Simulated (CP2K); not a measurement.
# ScB2 under changes of volume

One of the cells (10.083 Å³/atom); the others are scaled copies at fixed shape and fractional positions:

```
Sc B
1.0
     3.15000    0.00000    0.00000
    -1.57500    2.72798    0.00000
     0.00000    0.00000    3.52000
Sc B
1 2
Direct
  0.00000 0.00000 0.00000
  0.66667 0.33333 0.50000
  0.33333 0.66667 0.50000
```

```yaml
Program: CP2K 2026.2
Functional: PBEsol
Potentials_or_basis: POTENTIAL_UZH Sc GTH-PBE-q11, B GTH-PBE-q3; TZVP-MOLOPT-PBE-GTH basis
Density_cutoff: 6123 eV
k_mesh: 10 × 10 × 8
Occupations: fermi-dirac, width 0.05 eV
Spin: no spin polarisation
```

```csv
volume (Å³/atom),energy over the lowest point (meV/atom),pressure (GPa)
9.478,?,?
9.679,1.83,3.6
9.881,0.00,-0.6
10.083,3.16,-4.4
10.284,10.98,-7.9
10.486,22.98,-11.1
10.688,38.78,-13.9
```

Q: What does the run at 9.478 Å³/atom give?

A: Energy over the lowest point 9.25 meV/atom; pressure 8.3 GPa.

Worked out: A Birch-Murnaghan fit of order 3 (a polynomial in V^(-2/3)) to the other rows has its minimum at 9.85 Å³/atom with B0 = V·E''(V) = 199 GPa and B' = 3.7 at fixed shape and positions, which overstates the stiffness. It gives 9.24 meV/atom at 9.478 Å³/atom, against the run's 9.25, and -dE/dV = 8.3 GPa, against 8.3.

Energies are extrapolated to zero smearing.

Caveats: the potentials were made for another functional, which shifts forces and pressure; the basis of atomic orbitals isn't converged, which shifts pressures, moduli and gaps.

Cost: 7 timed runs behind this (PBEsol single point; inputs of 3 atoms) took 3.1 to 4.1 min of wall time each (median 3.7 min), on one thread of Arm Neoverse N1. Launch command: `OMP_NUM_THREADS=1 cp2k.psmp -i scb2_eos.inp -o scb2_eos.out`. The hosts were shared with other jobs, which can slow a run.
